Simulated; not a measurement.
Property card for Mn3Si

Computed with DFT PBE, scalar-relativistic, plane waves, PAW.

Settings: cutoff 420 eV, Γ-centred mesh 14×14×14 on the computed 4-atom cell, Gaussian smearing of 0.10 eV; collinear spin from starting moments 2.67 -0.82 -0.82 0 μB.

The structure is relaxed at this level of theory with its symmetry kept. Whether it is the stable form of this composition wasn't checked.

```
CELL_PARAMETERS angstrom
0.00000 2.82113 2.82113
2.82113 0.00000 2.82113
2.82113 2.82113 0.00000
ATOMIC_POSITIONS crystal
Mn 0.50000 0.50000 0.50000
Mn 0.25000 0.25000 0.25000
Mn 0.75000 0.75000 0.75000
Si 0.00000 0.00000 0.00000
```

```json
{
  "Space group": "Fm-3m (No. 225)",
  "Volume per atom": "11.23 Å³",
  "Formation energy from the elements' standard states (uncorrected)": "-0.306 eV/atom",
  "Kohn–Sham band gap": "none (metal)",
  "Density of states at the Fermi level": "2.35 states/eV per cell",
  "Löwdin character within 0.5 eV of the Fermi level": "Mn 3d 93 %",
  "Bader charges (e)": "Mn (1 in the cell) 0.33, Mn (2 in the cell) -0.04, Si (1 in the cell) -0.25",
  "Total moment": "1.01 μB per cell",
  "Site moments (μB; atoms counted from 1 over the whole cell)": "Mn (atom 1) 2.43, Mn (atom 2) -0.75, Mn (atom 3) -0.75"
}
```

Only this magnetic start was tried.

Cost: 1 run of about 1.6 core-minutes, on Arm Neoverse V1 (shared hosts).